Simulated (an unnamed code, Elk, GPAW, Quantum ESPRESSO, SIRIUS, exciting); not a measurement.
**ZrS: 6 runs at one level of theory**

```xyz
2
Lattice="0.0000 2.6250 2.6250 2.6250 0.0000 2.6250 2.6250 2.6250 0.0000" Properties=species:S:1:pos:R:3 pbc="T T T"
Zr    0.0000    0.0000    0.0000
S     2.6250    2.6250    2.6250
```

Alike in all runs: task equation of state; functional PBEsol; k mesh 9 × 9 × 9; occupations fermi-dirac, width 0.05 eV; no spin polarisation; no spin-orbit coupling.

| program and potentials | plane-wave cutoff (eV) | notes | equilibrium volume (Å³/atom) | bulk modulus (GPa) |
| --- | --- | --- | --- | --- |
| SIRIUS, PseudoDojo 0.4.1 PBEsol standard (scalar relativistic) | 915 | - | 17.24 | 148.2 |
| Elk, all-electron APW+lo, large basis | - | - | 17.24 | 148.5 |
| unnamed code, all-electron LAPW, scalar-relativistic | - | - | 17.23 | 148.4 |
| Quantum ESPRESSO, GBRV 1.5 PBEsol | 612 | - | 17.21 | 148.5 |
| exciting, all-electron LAPW+lo, shipped species files, valence relativity iora* | - | - | 17.24 | 148.0 |
| GPAW, PAW data sets generated for this functional | 600 | - | 17.17 | 149.1 |

The equilibrium volume spans 17.17 (GPAW, PAW data sets generated for this functional) to 17.24 Å³/atom (SIRIUS, PseudoDojo 0.4.1 PBEsol standard (scalar relativistic)), with all-electron results at 17.23 to 17.24. The bulk modulus spans 148.0 (exciting, all-electron LAPW+lo, shipped species files, valence relativity iora*) to 149.1 GPa (GPAW, PAW data sets generated for this functional), with all-electron results at 148.0 to 148.5.

The functional is the same throughout but for its coding, so the spread measures potentials, basis and numerics; runs on potential files found faulty are left out.

Time and hardware: PBEsol equation of state in GPAW, 53 s on one thread. The hosts were shared with other jobs. The unnamed code was a development build. The version of Quantum ESPRESSO was 7.5.
